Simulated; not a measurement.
## FeCuNi, space group P3m1: the Heisenberg exchange couplings

Run with an electronic-structure code, Python API.

`jij_fecuni.py`:
```python
'''Heisenberg exchange couplings of FeCuNi.'''

import warnings

import dft as az
import numpy as np

warnings.simplefilter('ignore', az.DeckWarning)

lattice = az.Lattice.of(
    (2.472918, 0.0, 0.0),
    (-1.236459, 2.14161, 0.0),
    (0.0, 0.0, 6.175618),
)
sites = [
    ('Fe', (0.0, 0.0, 0.342376)),
    ('Cu', (1 / 3, 2 / 3, 0.999859)),
    ('Ni', (2 / 3, 1 / 3, 0.657765)),
]
structure = az.Crystal(lattice=lattice)
for symbol, position in sites:
    structure = structure.atom(symbol, position)
structure = structure.moments(Fe=3.5, Ni=-1.5)

setup = (
    structure.calculation()
    .functional('pbe')
    .kpoints(11, 11, 4)
    .occupations('Marzari-Vanderbilt')
    .spin('collinear')
    .eigenstates(nscf_kmesh=(9, 9, 3))
    .exchange_couplings(magnetic=['Fe'])
)
couplings = setup.run(threads=1, backend='cpu').exchange_couplings().to_plain()
for atom in couplings['atoms']:
    print(atom['site']['symbol'], atom['role'], 'moment', round(atom['moment_mub'], 3), 'muB')
shells = {}
for pair in couplings['pairs']:
    key = (pair['site'], pair['partner'], round(float(np.linalg.norm(pair['displacement_ang'])), 2))
    shells.setdefault(key, []).append(1000 * pair['coupling_ev'])
print('site partner distance (A)  count  mean J (meV)')
for (i, j, d), values in sorted(shells.items(), key=lambda item: item[0][2])[:8]:
    print(f'{i:4d} {j:7d} {d:12.2f} {len(values):6d} {np.mean(values):13.3f}')
print('mean-field order:', couplings['mean_field_order'])
```

```console
$ python jij_fecuni.py
RunWarning: the starting moments were not kept: 1 of 2 ended reversed and 1 kept their direction, counting a site from 0.1 μB. The largest reversed, site 2 (counted from 0, in the order of the [...]
Fe magnetic moment 2.514 muB
Cu relaxed moment 0.007 muB
Ni relaxed moment 0.414 muB
site partner distance (A)  count  mean J (meV)
   0       0         2.47      6        20.977
   0       0         4.28      6       -11.375
   0       0         4.95      6         6.548
   0       0         6.18      2        -2.180
   0       0         6.54     12        -0.088
   0       0         6.65     12         0.146
   0       0         7.42      6         1.552
   0       0         7.52     12        -0.613
mean-field order: {'temperature_k': 786.9818410923566, 'q_frac': [0.0, 0.0, 0.3333333333333333]}
```
(Warnings from the package without file and line, shortened.)

Absolute energies stand on the zero of these potentials, so only differences at equal settings mean something. A total without «per atom» is that of the cell as typed. The SCF didn't keep the moments it started from (some shrank, vanished or turned); what is printed is the state reached. The mesh is modest for a metal, so energies can be off by several to tens of meV an atom and pressures by half a GPa or more; differences at equal mesh fare better. This cell is a computed structure, which may not be the phase found in nature. The couplings are those of E = -sum over i != j of J_ij e_i.e_j for unit vectors, so J > 0 favours parallel moments. Couplings oscillate with the k-mesh and hold for small turns from this magnetic state; mean-field temperatures overestimate ordering, and where the couplings favour a wavevector other than zero the state started from isn't the stable order. The script silences the warnings on its input, which a real study should read. Wall time of the script: 100 s on 1 thread of Arm Neoverse V1 (shared host), peak memory 0.91 GiB.

(Lines on the test bed's own set-up are left out of the output.)
